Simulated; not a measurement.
A plane-wave DFT run (scalar-relativistic PAW potentials unless the input names others): input and command.

```yaml
crystal:
  lattice:
    - [0.0, 3.8460611985, 3.8460611985]
    - [3.8460611985, 0.0, 3.8460611985]
    - [3.8460611985, 3.8460611985, 0.0]
  atoms:
    - { symbol: Na, position: [0.25, 0.25, 0.25] }
    - { symbol: Na, position: [0.75, 0.75, 0.75] }
    - { symbol: Na, position: [0.5, 0.5, 0.5] }
    - { symbol: Bi, position: [0.0, 0.0, 0.0] }
basis:
  ecutwfc: 420
kpoints:
  mp_grid: { grid: [10, 10, 10], kspacing: 0.3 }
hamiltonian:
  xc: pbe
scf:
  occupations: { method: gaussian, width: 0.1 }
  max_iter: 100
output:
  forces: true
  eigenvalues: true
  stress: true
```

```bash
dft run input.yaml --threads 1 --pin off --max-ram 2560MiB --backend cpu --events-out ev --progress --plain --runs-dir out
```

Question: Will this input run?

Answer: The program refuses it, because of a mesh typed together with a spacing (kpoints.mp_grid.kspacing: not typed → 0.3). Without that key it is accepted.

Abridged log:
```
Error: invalid value for `kpoints.mp_grid.kspacing`: mutually exclusive with `grid` — set one or the other
```